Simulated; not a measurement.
**TiAu: a single-point run**

The task is a single-point run on TiAu. The structure is shown as the input types it.

Program: an electronic-structure code. Level of theory: DFT, PBEsol, PAW with the program's default frozen-core files, scalar-relativistic. These are calculated values, not measurements.

**1. The starting structure**

It takes space group Pm-3m (No. 221, cubic). Conventional cell: a = 3.254 Å, b = 3.254 Å, c = 3.254 Å, α = 90.00°, β = 90.00°, γ = 90.00°. Ti (site symmetry m-3m) is surrounded by 8 Au at 2.82 Å. Au (site symmetry m-3m) has 8 Ti at 2.82 Å as nearest neighbours.

As a file:

```cif
data_structure
_symmetry_space_group_name_H-M 'Pm-3m'
_symmetry_Int_Tables_number 221
_cell_length_a 3.2540
_cell_length_b 3.2540
_cell_length_c 3.2540
_cell_angle_alpha 90.000
_cell_angle_beta 90.000
_cell_angle_gamma 90.000
_cell_volume 34.46
loop_
_atom_site_label
_atom_site_type_symbol
_atom_site_symmetry_multiplicity
_atom_site_Wyckoff_symbol
_atom_site_fract_x
_atom_site_fract_y
_atom_site_fract_z
_atom_site_occupancy
Ti1 Ti 1 b 0.50000 0.50000 0.50000 1
Au1 Au 1 a 0.00000 0.00000 0.00000 1
```

**2. Running it**

Contents of input.yaml:

```yaml
crystal:
  lattice:
    - [3.254, 0.0, 0.0]
    - [0.0, 3.254, 0.0]
    - [0.0, 0.0, 3.254]
  atoms:
    - { symbol: Ti, position: [0.5, 0.5, 0.5], spin: 1.0 }
    - { symbol: Au, position: [0.0, 0.0, 0.0] }
magnetization:
  spin_polarized: true
kpoints:
  mp_grid: { grid: [10, 9, 11] }
scf:
  occupations: { method: fermi_dirac, width: 0.05 }
  lower_state_search: "off"
  max_iter: 60
hamiltonian:
  xc: pbesol
  pseudopotentials: { kind: paw }
output:
  forces: true
  stress: true
  eigenvalues: true
  populations: true
```

The run is started by

```
$ dft run input.yaml --threads 1 --pin off --max-ram 3072MiB --backend cpu --events-out ev --progress --plain --runs-dir out
```

Q: Will this input give a usable result? If not, why, and what should change?

The program finished normally, with warnings (symmetry narrowed by mesh). Its log warns: «crystal.symmetry: narrowed to the stabiliser of the k-point mesh — unitary ops 48 → 8; excluded 40 operations that carry a point of the 10×9×11 mesh (shift [0, 0 ...»

In the input, kpoints.mp_grid.grid is [10, 9, 11]. The mesh has lower symmetry than the crystal, so equivalent directions are sampled differently.

To check: set kpoints.mp_grid.grid to [10, 10, 10].

Cost: of two timed runs behind this (inputs of 2 atoms), the shorter needed 5.1 s of wall time and the longer 28 s, on one thread of Arm Neoverse V1. The hosts were shared with other jobs. The program was a development build.
